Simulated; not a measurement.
The system is CuO (Tenorite).

```
Cu O
1.0
     2.34185   -1.71130    0.00000
     2.34185    1.71130    0.00000
    -0.85003    0.00000    5.05787
Cu O
2 2
Direct
  0.50000 0.00000 0.50000
  0.00000 0.50000 0.00000
  0.41840 0.58160 0.75000
  0.58160 0.41840 0.25000
```

- Program: an electronic-structure code
- Task: relaxation of cell and atoms
- Functional: revPBE
- Potentials or basis: built-in PAW
- Cutoff: 420 eV (not typed: the program's choice for these potentials)
- k mesh: 10 × 10 × 5
- Occupations: fermi-dirac, width 0.05 eV
- Spin: no spin polarisation

At the start: volume 10.13 Å³/atom.

Problem. Where does the relaxation end?

Solution. It ends after 23 steps and the volume is 11.50 Å³/atom (+13.4 %); space group P4_2/mmc (No. 131, to 0.05 Å).

Step by step:
| step | energy change (eV) | largest force (eV/Å) | volume (Å³) |
| --- | --- | --- | --- |
| 1 | 0.0000 | 0.2106 | 40.54 |
| 2 | -0.0960 | 0.2235 | 42.47 |
| 3 | -0.1470 | 0.1098 | 44.49 |
| 4 | -0.1587 | 0.0122 | 44.40 |
| 5 | -0.1651 | 0.0199 | 44.75 |
| 6 | -0.1667 | 0.0032 | 44.59 |
| 7 | -0.1667 | 0.0002 | 44.61 |
| 8 | -0.2228 | 0.0018 | 44.61 |
| 9 | -0.2471 | 0.0060 | 45.33 |
| 10 | -0.2536 | 0.0251 | 45.80 |
| 11 | -0.2546 | 0.0004 | 45.72 |
| 12 | -0.2545 | 0.0001 | 45.75 |
| 13 | -0.2545 | 0.0002 | 45.74 |
| 14 | -0.2690 | 0.0020 | 45.74 |
| 15 | -0.2728 | 0.0007 | 45.89 |
| 16 | -0.2733 | 0.0002 | 45.96 |
| 17 | -0.2733 | 0.0001 | 45.95 |
| 18 | -0.2753 | 0.0003 | 45.95 |
| 19 | -0.2756 | 0.0001 | 45.98 |
| 20 | -0.2756 | 0.0000 | 45.98 |
| 21 | -0.2758 | 0.0000 | 45.98 |
| 22 | -0.2759 | 0.0000 | 45.98 |
| 23 | -0.2759 | 0.0001 | 45.98 |

Final structure:
```xyz
4
Lattice="2.1022 -2.1051 0.1651 2.1022 2.1051 0.1651 -0.4065 0.0000 5.1635" Properties=species:S:1:pos:R:3 pbc="T T T"
Cu    0.8479   -1.0525    2.6643
Cu    1.0511    1.0525    0.0825
O     1.7973    0.0002    4.0377
O     2.0006   -0.0002    1.4560
```

Caveat: the plane-wave basis is chosen anew once the cell has moved, so the energies of steps on either side of that aren't comparable; the pressure holds a Pulay correction of +0.6 GPa for the finite cutoff; the volume moved by +13 % from the deposited cell, more than functionals usually miss; the run has no spin polarisation; the PAW data sets come from PBE, with cores solved anew for the run's functional, which leaves a small shift of forces and pressure.

Timing: the revPBE cell relaxation behind this (4 atoms in its input) needed 3.8 min of wall time on 2 threads of Intel Xeon at 2.5 GHz (Skylake/Cascade Lake), with a peak memory of 0.47 GiB. Command: `dft run input.yaml --threads 2 --pin off --max-ram 5632MiB --backend cpu --events-out ev --progress --plain --runs-dir out`. The host was shared with other jobs. The program was a development build.
